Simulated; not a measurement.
**ScPt3: all-electron results**

```yaml
crystal:
  lattice:
    - [3.95400, 0.00000, 0.00000]
    - [0.00000, 3.95400, 0.00000]
    - [0.00000, 0.00000, 3.95400]
  atoms:
    - { symbol: Sc, position: [0.00000, 0.00000, 0.00000] }
    - { symbol: Pt, position: [0.00000, 0.50000, 0.50000] }
    - { symbol: Pt, position: [0.50000, 0.00000, 0.50000] }
    - { symbol: Pt, position: [0.50000, 0.50000, 0.00000] }
```

Atoms are numbered in the order listed.

The conventional cell has a = 3.954 Å, b = 3.954 Å, c = 3.954 Å, α = 90.00°, β = 90.00°, γ = 90.00°. Sc (atom 1) has 12 Pt at 2.80 Å as nearest neighbours. Pt (atom 2) is surrounded by 4 Sc at 2.80 Å and 8 Pt at 2.80 Å.

The cell is COD entry 1523300, as deposited and not checked against the literature; nothing was relaxed.

Spin polarisation is left out, and whether a magnetic state lies lower isn't shown here.

Spin–orbit coupling is left out, though it moves levels of the heavy atoms by tenths of an eV or more.

Levels of theory: DFT, PBEsol, all-electron LAPW, scalar-relativistic; DFT, PBEsol, PAW with the program's default frozen-core files, scalar-relativistic.

For LAPW: a Γ-centred 9×9×9 k mesh, Fermi–Dirac smearing of 0.03 eV, basis error target 0.5 meV/atom, no spin polarisation. PAW takes a cutoff of 420 eV at this cell (files made with PBE, cores remade for this functional). The runs share mesh, smearing and spin set-up. Values come from LAPW unless marked.

- Pressure at this cell: -2.6 kbar
- Band gap: none: with an odd electron count and no spin polarisation the bands can't all be full, a metal in this set-up (in compounds, spin order or a distortion in a larger cell can open a gap)
- Density of states at the Fermi level (0.2 eV bin): 2.61 states/eV per cell
- Löwdin charges (with 0.50 e of the cell spilling out of the atomic basis, so their sizes and signs hang on that basis): Sc1 0.17, Pt2 0.11 e
- Bader charges (from the PAW run): Sc1 +1.61, Pt2 -0.54 e
- Volume per atom: 15.45 Å³

Time and hardware: of two timed runs behind this (inputs of 4 atoms), the shorter took 31 s of wall time and the longer 2.9 min, on one thread of Arm Neoverse V1. Launch command: `dft run input.yaml --threads 1 --pin off --max-ram 4096MiB --backend cpu --events-out ev --progress --plain --runs-dir out`. The hosts were shared with other jobs. The program was a development build.
